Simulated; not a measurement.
Start of a relaxation, clean slab, lower half held (BePd, Pm-3m (No. 221), (1 0 0) face):

```
CELL_PARAMETERS angstrom
2.79764 0.00000 0.00000
0.00000 2.79764 0.00000
0.00000 0.00000 23.99410
ATOMIC_POSITIONS crystal
Pd 0.50000 0.50000 0.35425
Be 0.00000 0.00000 0.41255
Pd 0.50000 0.50000 0.47085
Be 0.00000 0.00000 0.52915
Pd 0.50000 0.50000 0.58745
Be 0.00000 0.00000 0.64575
```

Method: DFT PBEsol, scalar-relativistic, plane waves, PAW. Cutoff 420 eV; k points 10×10×1 on the computed 6-atom cell (Γ-centred); Gaussian smearing, width 0.10 eV; no spin polarisation. A dipole correction removes the field between periodic images along c.

Atoms 1, 2, 3 (counted from 1) are held. The cell is fixed. Force threshold 0.03 eV/Å.

(1) Where does it end?

Answers

(1) The energy falls by 0.180 eV in 4 steps, to:

```
CELL_PARAMETERS angstrom
2.79764 0.00000 0.00000
0.00000 2.79764 0.00000
0.00000 0.00000 23.99410
ATOMIC_POSITIONS crystal
Pd 0.50000 0.50000 0.35425
Be 0.00000 0.00000 0.41255
Pd 0.50000 0.50000 0.47085
Be 0.00000 0.00000 0.52785
Pd 0.50000 0.50000 0.58963
Be 0.00000 0.00000 0.63599
```

Wall-clock times: PBEsol cell relaxation (2 atoms), 10 s on one thread of Arm Neoverse V1; PBEsol relaxation (6 atoms), 47 s on one thread (processor not recorded). The times give a sense of scale, and aren't a controlled comparison. Some hosts were shared with other jobs. The program was a development build.
